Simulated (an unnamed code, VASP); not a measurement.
# Nb: VASP beside the unnamed code

The input INCAR:

```
SYSTEM = Nb
PREC = Accurate
ENCUT = 520
EDIFF = 1E-6
ISMEAR = -1
SIGMA = 0.05
LREAL = .False.
LASPH = .True.
NELM = 100
ALGO = Fast
ISIF = 2
LWAVE = .False.
LCHARG = .False.
LDIPOL = .True.
IDIPOL = 3
DIPOL = 0.5 0.5 0.500
GGA = PE
EFIELD = -0.1
LVHAR = .True.
LVACPOTAV = .True.
```

File KPOINTS:

```
Automatic mesh
0
Gamma
  8 8 1
  0 0 0
```

Contents of POSCAR:

```
Nb
1.0
    3.3279000000      0.0000000000      0.0000000000
    0.0000000000      3.3279000000      0.0000000000
    0.0000000000      0.0000000000     24.9837000000
Nb
7
Direct
    0.5000000000      0.5000000000      0.3001957276
    0.0000000000      0.0000000000      0.3667971517
    0.5000000000      0.5000000000      0.4333985759
    0.0000000000      0.0000000000      0.5000000000
    0.5000000000      0.5000000000      0.5666014241
    0.0000000000      0.0000000000      0.6332028483
    0.5000000000      0.5000000000      0.6998042724
```

Contents of input.yaml:

```yaml
crystal:
  lattice:
    - [3.3279, 0.0, 0.0]
    - [0.0, 3.3279, 0.0]
    - [0.0, 0.0, 24.9837]
  atoms:
    - { symbol: Nb, position: [0.5, 0.5, 0.3001957276] }
    - { symbol: Nb, position: [0.0, 0.0, 0.3667971517] }
    - { symbol: Nb, position: [0.5, 0.5, 0.4333985759] }
    - { symbol: Nb, position: [0.0, 0.0, 0.5] }
    - { symbol: Nb, position: [0.5, 0.5, 0.5666014241] }
    - { symbol: Nb, position: [0.0, 0.0, 0.6332028483] }
    - { symbol: Nb, position: [0.5, 0.5, 0.6998042724] }
hamiltonian:
  xc: pbe
  pseudopotentials: { kind: paw }
kpoints:
  mp_grid: { grid: [8, 8, 1] }
scf:
  occupations: { method: fermi_dirac, width: 0.05 }
output:
  forces: true
  eigenvalues: true
efield:
  axis: 3
  dipole_correction: true
  ramp_width: 0.04
```

The slab is cut from a database's or a generator's crystal, which needn't be the stable form of the element.

Alike in both runs: functional PBE; k mesh 8 × 8 × 1; occupations fermi-dirac, width 0.05 eV; no spin polarisation.

|  | VASP | unnamed code |
| --- | --- | --- |
| version | VASP 6.6.1 | unnamed code |
| potentials or method | VASP PAW PBE potentials, release 64 (Nb_sv) | unnamed-code PAW |
| plane-wave cutoff (eV) | 520 | 420 |
| valence electrons in the cell | 91 | 91 |
| task | work function | single point |

The unnamed code gave:

* gap on the k mesh at the Fermi level (eV): none
* rms of the force components (eV/Å): 0.451

What did VASP give for the same quantities?

gap on the k mesh at the Fermi level (eV): none; rms of the force components (eV/Å): 0.454.

Atom by atom the forces differ by 0.004 eV/Å (rms over components). A gap of «none» marks a metal or a gap that the smearing closes.

Cost of the runs:

|  | VASP | unnamed code |
| --- | --- | --- |
| wall time | not given | 7.5 s |
| run on | 1 core | 4 threads |
| processor | AMD EPYC 9R45 (Zen 5) | Arm Neoverse V1 |
| launch command | `mpirun -np 1 vasp_std > vasp.out` | `dft run input.yaml --threads 4 --pin off --max-ram 11264MiB --backend cpu --events-out ev --progress --plain --runs-dir out` |

Each run was timed once on a shared host, so it is rough. A time includes anything else that the run computed. The unnamed code was a development build.
